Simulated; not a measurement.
# P (Cmce): further runs

One crystal, P, is run at these levels: PBE; tasks: relaxation of cell and atoms.

Program: an electronic-structure code. These are calculated values, not measurements. Logs are shortened: lines on timing, memory, paths and dates and some standing lists are left out, and cuts for length are marked.

## Step 1: The structure

Symmetry: Cmce, No. 64, orthorhombic system. The conventional cell has a = 3.295 Å, b = 10.930 Å, c = 4.544 Å, α = 90.00°, β = 90.00°, γ = 90.00°. P (site symmetry m) has 3 P at 2.20 to 2.25 Å as nearest neighbours.

## Step 2: Relaxation of cell and atoms, PBE, target pressure 10 GPa, at which the enthalpy is minimised

Contents of input.yaml:

```yaml
crystal:
  lattice:
    - [1.6477431241, -5.4650377251, 0.0]
    - [1.6477431241, 5.4650377251, 0.0]
    - [0.0, 0.0, 4.54363559]
  atoms:
    - { symbol: P, position: [0.90414313, 0.09585687, 0.58881517] }
    - { symbol: P, position: [0.09585687, 0.90414313, 0.41118483] }
    - { symbol: P, position: [0.59585687, 0.40414313, 0.08881517] }
    - { symbol: P, position: [0.40414313, 0.59585687, 0.91118483] }
hamiltonian:
  xc: pbe
  pseudopotentials: { kind: paw }
kpoints:
  mp_grid: { grid: [8, 8, 6] }
scf:
  occupations: { method: fermi_dirac, width: 0.05 }
output:
  forces: true
  stress: true
  eigenvalues: true
relax:
  f_tol: 0.01
  max_steps: 40
  cell: { stress_tol: 0.05, p_target: 10.0 }
```

Potentials or basis: built-in PAW.

The run is started by

```sh
$ dft run input.yaml --threads 2 --pin off --max-ram 5632MiB --backend cpu --events-out ev --progress --plain --runs-dir out
```

What it wrote:

```text
Warning: RAYON_NUM_THREADS=2 ignored (pool sized by the plan → 2); use --threads N
Engine: dft, aarch64-unknown-linux-gnu
Pseudopotentials: kind: paw
Pseudopotential: P, paw, valence charge 5, recommended cutoff 420 eV (normal), P.paw
Functional definition: PBE
  parameter kappa = 0.804
  parameter beta = 0.06672455060314922
  exchange = pbe_x(kappa = kappa, mu = beta*pi^2/3)
  correlation = pbe_c(beta = beta)
Crystal: 4 atoms, lattice volume = 81.831 Å³
Basis set: ecut = 420 eV, 1649 PW (Γ), exchange–correlation on 80×80×64 points (8 copies of the dense FFT grid, shifted against one another)
Bands: 14, of which v1, the nominal top of the filled ones, is band 10 counted from 1 (9 counted from 0)
Symmetry: 8 space group operations
Space group: Cmce (ITA 64), of the structure as read, at distance tolerance 4.3e-5 Å
k-points: 84 of 384
Non-local potential: P, projectors of the file, l = 0: 2, l = 1: 2, l = 2: 2
PAW form: soft (Blöchl's): semilocal exchange-correlation on the pseudo side does not see the compensation charge
PAW one-centre angular grid: P, 110 points (default); XC on 64 Gauss nodes
Initial density: superposition of atomic densities (neutral atoms: chi_scale 0, normalization atom), corrected by the library's trained network
Initial wavefunctions: pseudopotential atomic-orbital guess
Functional: x = pbe(κ = 0.804, μ = 0.2195149727645171), c = pbe(β = 0.06672455060314922)
SCF iter   1: F=—  HF=-3022.675496 eV  |F-HF|=—  |Δ(HF+E_count)|=         —  Δρ=1.99e-3  dr2=2.51e-3  ethr=1.77e-3  ⟨swp⟩=7.5  Hψ=8667  notcnv=0
preconditioner: auto → Kerker (q_TF=auto, 2.157 Å⁻¹)  [metal: Δε(μ)=0.094 eV  Ē_g=8.914 eV  σ=0.050 eV  W_gap=0.44  n_scr=12 (ndim 8)  ℏωp=18.4 eV  f_vac=0.000  D(μ)=0.05/eV (n_scr^D=0)]
SCF iter   2: F=—  HF=-3022.674828 eV  |F-HF|=—  |Δ(HF+E_count)|=   6.68e-4  Δρ=1.06e-3  dr2=5.77e-4  ethr=1.26e-5  ⟨swp⟩=3.0  Hψ=3017  notcnv=0
SCF iter   3: F=—  HF=-3022.674943 eV  |F-HF|=—  |Δ(HF+E_count)|=   1.15e-4  Δρ=2.48e-4  dr2=4.88e-5  ethr=2.88e-6  ⟨swp⟩=2.7  Hψ=1979  notcnv=0
SCF iter   4: F=—  HF=-3022.674959 eV  |F-HF|=—  |Δ(HF+E_count)|=   1.55e-5  Δρ=6.58e-5  dr2=7.07e-6  ethr=2.44e-7  ⟨swp⟩=2.6  Hψ=1978  notcnv=0
SCF iter   5: F=—  HF=-3022.674959 eV  |F-HF|=—  |Δ(HF+E_count)|=   9.18e-8  Δρ=1.33e-5  dr2=3.00e-7  ethr=3.53e-8  ⟨swp⟩=2.2  Hψ=1850  notcnv=0
SCF iter   6: F=-3022.674959 eV  HF=-3022.674959 eV  |F-HF|=1.77e-9  |Δ(HF+E_count)|=   4.60e-8  Δρ=3.17e-6  dr2=1.85e-8  ethr=5.00e-10  ⟨swp⟩=8.2  Hψ=6814  notcnv=0
SCF 1 converged in 6 iterations: F = -3022.674959 eV  dr2 = 1.85e-8
relax step   1: F+E_penalty+E_count = -3022.67495884 eV  Δ(F+E_penalty+E_count) = +0.000e0 eV  max|allowed force component| = 2.918e-1 eV/Å  Δτ_max = 0.0000 Å  P = +2.005 GPa  Ω = 81.831 Å³  (6 SCF iters, dr2 threshold 1.00e-7 eV, accepted)
Crystal: 4 atoms, lattice volume = 72.183 Å³
Basis set: ecut = 420 eV, 1411 PW (Γ), exchange–correlation on 80×80×64 points (8 copies of the dense FFT grid, shifted against one another)
Initial density: handed on by an earlier stage of this run
Initial wavefunctions: those handed on with the density
iter 1 solved again at ethr=2.08e-4 eV; its pass at ethr=3.10e-3 eV (dr2=4.15e-2 eV) is discarded
SCF iter   1: F=—  HF=-3022.542876 eV  |F-HF|=—  |Δ(HF+E_count)|=         —  Δρ=8.77e-3  dr2=4.16e-2  ethr=2.08e-4  ⟨swp⟩=1.6  Hψ=10533  notcnv=0
preconditioner: auto → Kerker (q_TF=auto, 2.203 Å⁻¹)  [metal: Δε(μ)=0.104 eV  Ē_g=9.142 eV  σ=0.050 eV  W_gap=0.48  n_scr=12 (ndim 8)  ℏωp=19.5 eV  f_vac=0.000  D(μ)=0.32/eV (n_scr^D=0)]
SCF iter   2: F=—  HF=-3022.535837 eV  |F-HF|=—  |Δ(HF+E_count)|=   7.04e-3  Δρ=5.17e-3  dr2=1.48e-2  ethr=2.08e-4  ⟨swp⟩=1.2  Hψ=1207  notcnv=0
SCF iter   3: F=—  HF=-3022.533447 eV  |F-HF|=—  |Δ(HF+E_count)|=   2.39e-3  Δρ=7.07e-4  dr2=3.33e-4  ethr=7.40e-5  ⟨swp⟩=2.2  Hψ=2207  notcnv=0
SCF iter   4: F=—  HF=-3022.533481 eV  |F-HF|=—  |Δ(HF+E_count)|=   3.34e-5  Δρ=2.61e-4  dr2=6.79e-5  ethr=1.66e-6  ⟨swp⟩=2.3  Hψ=2007  notcnv=0
SCF iter   5: F=—  HF=-3022.533468 eV  |F-HF|=—  |Δ(HF+E_count)|=   1.24e-5  Δρ=8.25e-5  dr2=8.57e-6  ethr=3.39e-7  ⟨swp⟩=2.8  Hψ=2031  notcnv=0
SCF iter   6: F=-3022.533466 eV  HF=-3022.533467 eV  |F-HF|=2.68e-7  |Δ(HF+E_count)|=   1.82e-6  Δρ=1.49e-5  dr2=3.83e-7  ethr=2.00e-9  ⟨swp⟩=6.0  Hψ=7416  notcnv=0
SCF 2 converged in 6 iterations: F = -3022.533466 eV  dr2 = 3.83e-7
relax step   2: F+E_penalty+E_count = -3022.53346629 eV  Δ(F+E_penalty+E_count) = +1.415e-1 eV  max|allowed force component| = 2.269e-1 eV/Å  Δτ_max = 0.0890 Å  P = +6.323 GPa  Ω = 72.183 Å³  energy of the carried Pulay correction = +1.246e-3 eV  (6 SCF iters, dr2 threshold 4.00e-7 eV, accepted)
Crystal: 4 atoms, lattice volume = 66.333 Å³
[... 78 lines left out ...]
SCF 9 converged in 6 iterations: F = -3022.208142 eV  dr2 = 2.05e-11
relax step   9: F+E_penalty+E_count = -3022.20814199 eV  Δ(F+E_penalty+E_count) = +7.749e-3 eV  max|allowed force component| = 6.568e-3 eV/Å  Δτ_max = 0.0052 Å  P = +9.943 GPa  Ω = 61.122 Å³  energy of the carried Pulay correction = +2.883e-3 eV  (6 SCF iters, accepted)
Crystal: 4 atoms, lattice volume = 61.057 Å³
iter 1 solved again at ethr=1.32e-8 eV; its pass at ethr=3.10e-3 eV (dr2=2.65e-6 eV) is discarded
SCF iter   1: F=—  HF=-3022.204126 eV  |F-HF|=—  |Δ(HF+E_count)|=         —  Δρ=8.86e-5  dr2=2.81e-6  ethr=1.32e-8  ⟨swp⟩=3.1  Hψ=9331  notcnv=0
preconditioner: auto → Kerker (q_TF=auto, 2.265 Å⁻¹)  [metal: Δε(μ)=0.037 eV  Ē_g=9.378 eV  σ=0.050 eV  W_gap=0.18  n_scr=12 (ndim 8)  ℏωp=21.3 eV  f_vac=0.000  D(μ)=0.76/eV (n_scr^D=2)]
SCF iter   2: F=—  HF=-3022.204130 eV  |F-HF|=—  |Δ(HF+E_count)|=   3.38e-6  Δρ=5.11e-5  dr2=9.32e-7  ethr=1.32e-8  ⟨swp⟩=1.0  Hψ=1176  notcnv=0
SCF iter   3: F=-3022.204130 eV  HF=-3022.204130 eV  |F-HF|=2.55e-9  |Δ(HF+E_count)|=   1.85e-7  Δρ=3.31e-6  dr2=8.15e-9  ethr=1.71e-10  ⟨swp⟩=4.9  Hψ=6627  notcnv=0
SCF 10 converged in 3 iterations: F = -3022.204130 eV  dr2 = 8.15e-9
relax step  10: F+E_penalty+E_count = -3022.20412958 eV  Δ(F+E_penalty+E_count) = +4.012e-3 eV  max|allowed force component| = 3.512e-4 eV/Å  Δτ_max = 0.0010 Å  P = +10.000 GPa  Ω = 61.057 Å³  energy of the carried Pulay correction = +2.893e-3 eV  (3 SCF iters, dr2 threshold 3.41e-8 eV, accepted)
Basis set: ecut = 420 eV, 1209 PW (Γ), exchange–correlation on 72×72×50 points (8 copies of the dense FFT grid, shifted against one another)
Initial wavefunctions: pseudopotential atomic-orbital guess (no wavefunctions were taken with the density)
iter 1 solved again at ethr=3.17e-7 eV; its pass at ethr=3.10e-3 eV (dr2=6.34e-5 eV) is discarded
SCF iter   1: F=—  HF=-3022.203064 eV  |F-HF|=—  |Δ(HF+E_count)|=         —  Δρ=1.09e-4  dr2=5.88e-7  ethr=3.17e-7  ⟨swp⟩=3.5  Hψ=12006  notcnv=0
SCF iter   2: F=—  HF=-3022.203063 eV  |F-HF|=—  |Δ(HF+E_count)|=   6.61e-7  Δρ=5.73e-5  dr2=1.68e-7  ethr=2.94e-9  ⟨swp⟩=2.5  Hψ=2023  notcnv=0
SCF iter   3: F=—  HF=-3022.203065 eV  |F-HF|=—  |Δ(HF+E_count)|=   2.18e-6  Δρ=1.21e-6  dr2=8.14e-10  ethr=8.39e-10  ⟨swp⟩=2.0  Hψ=2037  notcnv=0
SCF iter   4: F=—  HF=-3022.203065 eV  |F-HF|=—  |Δ(HF+E_count)|=  1.68e-10  Δρ=2.81e-7  dr2=7.04e-11  ethr=1.00e-12  ⟨swp⟩=7.1  Hψ=6237  notcnv=0
SCF iter   5: F=-3022.203065 eV  HF=-3022.203065 eV  |F-HF|=0.00e0  |Δ(HF+E_count)|=  5.91e-12  Δρ=6.81e-8  dr2=3.19e-12  ethr=1.00e-12  ⟨swp⟩=4.5  Hψ=3990  notcnv=0
SCF 11 converged in 5 iterations: F = -3022.203065 eV  dr2 = 3.19e-12
relax step  11: F+E_penalty+E_count = -3022.20306538 eV  Δ(F+E_penalty+E_count) = +1.064e-3 eV  max|allowed force component| = 1.456e-4 eV/Å  Δτ_max = 0.0000 Å  P = +9.987 GPa  Ω = 61.057 Å³  stress off target by 2.22e-2 GPa  SCF on the basis re-selected at this cell (its energy is not comparable with the rows above)  (5 SCF iters)
basis re-selected at this cell: Δ(F+E_penalty+E_count) = +1.064e-3 eV, ΔP = -0.013 GPa vs the last step (what re-selecting the basis moved, of the pressure what is left beyond the Pulay correction that the steps carried, after the strain that the cell walked since its last selection, with what the two solves' SCF thresholds leave and, on support functions, any second-order correction that the steps lacked; it is no measure of the basis error at this ecutwfc). The dense FFT grid was sized anew with the basis: this SCF ran on 36×36×25 points, the steps before it on 40×40×32, so part of this shift can come from that change (see relax.cell in the input reference). This SCF's stress stands 2.22e-2 GPa from its target on what of the cell is left free (relax.cell.stress_tol is 5.00e-2 GPa) and its largest allowed force component is 1.46e-4 eV/Å (relax.f_tol is 1.00e-2 eV/Å): within both
SCF converged after 5 iterations
Free energy (F): -3022.203065 eV
Harris-Foulkes:  -3022.203065 eV  (|F-HF|=0.00e0)
Internal energy: -3022.197115 eV  (E = F + TS)
E sigma→0 (E₀):  -3022.200090 eV
Entropy (-TS):   -0.005950 eV (-1.488 meV/atom)
Fermi energy:    10.472862 eV
--- Per-component energies (eV) ---
  E_band       = 70.640454
  E_kinetic    = 287.485213
  E_local      = -147.041745  (includes V_loc(G=0)·N_el)
  E_nonlocal   = 135.750739
  E_hartree    = 35.758517
  E_xc         = -248.694397
  E_vxc        = -246.927748  (∫ρ·V_xc dr)
  E_paw        = -2277.364967  (= ΣΔE_a)
  E_vpaw       = -30.143059  (= ΣTr[D̂ρ^β])
  E_aug_tail   = 0.000012  (compensation charges beyond the density's cutoff)
  E_ewald      = -808.090486
  E_smearing   = -0.005950  (= −TS)
  E_closure    = 0.000000  (closes the sum)
  Σ components = -3022.203065   (vs F -3022.203065, Δ=0.00e0)
--- Forces (eV/Å), atoms counted from 1 ---
  atom   1  P      0.00000000    -0.00012803    -0.00014556
  atom   2  P     -0.00000000     0.00012803     0.00014556
  atom   3  P      0.00000000     0.00012803    -0.00014556
  atom   4  P     -0.00000000    -0.00012803     0.00014556
  max |Σ_I F_I| component: 1.39e-17 eV/Å
--- Stress (GPa, compression-positive) ---
        9.992065      -0.000000      -0.000000
       -0.000000       9.990686       0.000000
       -0.000000       0.000000       9.977799
  P = ⅓ Tr σ = 9.9869 GPa (99.869 kbar)
--- Band table (eV; the first three rows and the last of 84) ---
  k-point 0: bands = ["-6.2425", "-2.1362", "2.1994", "2.2565", "4.8626", "5.9410", "7.1312", "7.2369", "7.6991", "9.3072", "11.8712", "12.3425", "12.4543", "14.9571"]
  k-point 1: bands = ["-5.9898", "-2.1554", "1.0858", "2.4797", "5.1881", "6.0430", "6.1504", "7.3772", "8.5579", "9.2996", "11.8405", "12.5461", "13.4444", "13.7097"]
  k-point 2: bands = ["-5.2471", "-2.7785", "0.4680", "2.6721", "3.6626", "6.0075", "6.7279", "7.6280", "8.6563", "10.6285", "11.7051", "11.8384", "12.6016", "12.7412"]
  k-point 83: bands = ["-3.7255", "-3.7255", "-0.3719", "-0.3719", "7.2297", "7.2297", "8.1728", "8.1728", "9.6593", "9.6593", "11.4194", "11.4194", "12.4587", "12.4587"]
--- Relaxed structure (10 steps of the walk, 8 accepted, 1 SCFs on fresh bases) ---
  F+E_penalty+E_count = -3022.20306538 eV   max|allowed force component| = 1.456e-4 eV/Å   (the final SCF, on the basis selected at the relaxed cell)
  cell:  # Å, volume = 61.0569 Å³
    - [1.6681570592324357, -4.893306640670724, 1.504592526321037e-17]
    - [1.6681570592324357, 4.893306640670724, 1.5045925263210352e-17]
    - [4.148899213142997e-17, -8.465537707677057e-33, 3.7399451250099407]
  atoms:
    - { symbol: P, position: [0.8875528402244048, 0.1124471597755951, 0.5526501241067713] }
    - { symbol: P, position: [0.1124471597755951, 0.8875528402244048, 0.44734987589322867] }
    - { symbol: P, position: [0.612447159775595, 0.38755284022440495, 0.052650124106771286] }
    - { symbol: P, position: [0.38755284022440495, 0.612447159775595, 0.9473498758932284] }
```

Run time: 33 s. Hardware: 2 threads of Arm Neoverse V2, shared host; peak memory 0.4 GiB.

What came out:

| Property | Result |
| --- | --- |
| Free energy | -3022.2031 eV |
| Relaxed volume | 15.26 Å³/atom |
| Relaxed cell | a = 5.170 Å, b = 5.170 Å, c = 3.740 Å, α = 90.00°, β = 90.00°, γ = 142.35° |
| Space group after relaxing (to 0.05 Å) | Cmce (No. 64) |
| Energy change on relaxing (the enthalpy is what falls) | +118.0 meV/atom |
| Ionic steps | 9 |
| Pressure after relaxing | 10.0 GPa |
| Band gap on the k mesh | none (metal or under the smearing width) |

The path:
```tsv
step	energy change (eV)	largest force (eV/Å)	volume (Å³)
1	0.0000	0.3378	81.83
2	0.1415	0.2288	72.18
3	0.2833	0.2508	66.33
4	0.4965	0.3808	61.67
5	0.5192	0.3168	60.66
6	0.4591	0.0311	61.26
7	0.4668	0.0068	61.12
8	0.4708	0.0004	61.06
9	0.4719	0.0002	61.06
```

Final structure:
```
CELL_PARAMETERS angstrom
1.66816 -4.89331 0.00000
1.66816 4.89331 0.00000
0.00000 0.00000 3.73995
ATOMIC_POSITIONS crystal
P 0.88755 0.11245 0.55265
P 0.11245 0.88755 0.44735
P 0.61245 0.38755 0.05265
P 0.38755 0.61245 0.94735
```

Levels at points of the mesh, in eV from the Fermi level:
```tsv
k point	band 8	band 9	band 10	band 11	band 12	band 13
(0.00, 0.00, 0.00)	-3.24	-2.77	-1.17	1.40	1.87	1.98
(0.00, 0.00, -0.50)	-3.05	-0.34	-0.34	1.10	1.10	1.37
(0.00, -0.50, 0.00)	-2.81	-2.42	-2.42	0.31	0.31	1.48
(0.00, -0.50, -0.50)	-6.34	-2.45	-2.45	1.31	1.31	6.42
(-0.50, -0.50, 0.00)	-2.53	-2.25	-1.23	-0.03	1.15	2.76
(-0.50, -0.50, -0.50)	-2.30	-0.81	-0.81	0.95	0.95	1.99
```

Caveat: the volume moved by over 15 %; the plane-wave basis is chosen anew once the cell has moved, so the energies of steps on either side of that aren't comparable.

## Step 3: Relaxation of cell and atoms, PBE, target pressure 20 GPa, at which the enthalpy is minimised

input.yaml, as its differences from that of step 2:

```diff
@@ -24,2 +24,2 @@
   max_steps: 40
-  cell: { stress_tol: 0.05, p_target: 10.0 }
+  cell: { stress_tol: 0.05, p_target: 20.0 }
```

Potentials or basis: built-in PAW.

The run is started by

```sh
$ dft run input.yaml --threads 2 --pin off --max-ram 5632MiB --backend cpu --events-out ev --progress --plain --runs-dir out
```

It took 42 s on 2 threads of Arm Neoverse V2, shared host; peak memory 0.41 GiB.

Results (log left out):

```yaml
Free_energy: -3021.6126 eV
Relaxed_volume: 13.64 Å³/atom
Relaxed_cell: a = 4.977 Å, b = 4.977 Å, c = 3.506 Å, α = 90.00°, β = 90.00°, γ = 141.08°
Space_group_after_relaxing_to_0.05_Å: Cmce (No. 64)
Energy_change_on_relaxing_the_enthalpy_is_what_falls: +265.6 meV/atom
Ionic_steps: 16
Pressure_after_relaxing: 20.0 GPa
Band_gap_on_the_k_mesh: none (metal or under the smearing width)
```

The path:
| step | energy change (eV) | largest force (eV/Å) | volume (Å³) |
| --- | --- | --- | --- |
| 1 | 0.0000 | 0.3378 | 81.83 |
| 2 | 0.2053 | 0.4180 | 71.19 |
| 3 | 0.4820 | 0.5592 | 64.03 |
| 4 | 0.8864 | 0.6869 | 57.77 |
| 5 | 1.1484 | 0.6118 | 54.51 |
| 6 | 1.1520 | 0.3279 | 54.03 |
| 7 | 1.0810 | 0.0232 | 54.43 |
| 8 | 1.0741 | 0.0121 | 54.48 |
| 9 | 1.0686 | 0.0205 | 54.51 |
| 10 | 1.0370 | 0.0113 | 54.75 |
| 11 | 1.0455 | 0.0097 | 54.68 |
| 12 | 1.0482 | 0.0120 | 54.66 |
| 13 | 1.0654 | 0.0009 | 54.52 |
| 14 | 1.0599 | 0.0051 | 54.56 |
| 15 | 1.0611 | 0.0010 | 54.55 |
| 16 | 1.0624 | 0.0007 | 54.55 |

Final structure:
```
CELL_PARAMETERS angstrom
1.65818 -4.69233 0.00000
1.65818 4.69233 0.00000
0.00000 0.00000 3.50557
ATOMIC_POSITIONS crystal
P 0.88301 0.11699 0.54039
P 0.11699 0.88301 0.45961
P 0.61699 0.38301 0.04039
P 0.38301 0.61699 0.95961
```

Levels at points of the mesh, in eV from the Fermi level:
| k point | band 7 | band 8 | band 9 | band 10 | band 11 | band 12 | band 13 | band 14 |
| --- | --- | --- | --- | --- | --- | --- | --- | --- |
| (0.00, 0.00, 0.00) | -3.71 | -2.71 | -2.37 | -1.02 | 1.86 | 2.21 | 2.87 | 5.57 |
| (0.00, 0.00, -0.50) | -2.84 | -2.84 | 0.03 | 0.03 | 0.36 | 0.36 | 1.28 | 1.28 |
| (0.00, -0.50, 0.00) | -2.54 | -2.54 | -1.78 | -1.78 | 0.27 | 0.27 | 1.90 | 1.90 |
| (0.00, -0.50, -0.50) | -6.87 | -6.87 | -2.39 | -2.39 | 1.20 | 1.20 | 7.15 | 7.15 |
| (-0.50, -0.50, 0.00) | -3.60 | -2.75 | -2.14 | -1.57 | -0.42 | 1.78 | 3.14 | 4.84 |
| (-0.50, -0.50, -0.50) | -1.98 | -1.98 | -0.53 | -0.53 | 0.91 | 0.91 | 1.65 | 1.65 |

Caveat: the volume moved by over 15 %; the plane-wave basis is chosen anew once the cell has moved, so the energies of steps on either side of that aren't comparable.

[end of part 1 of 2]
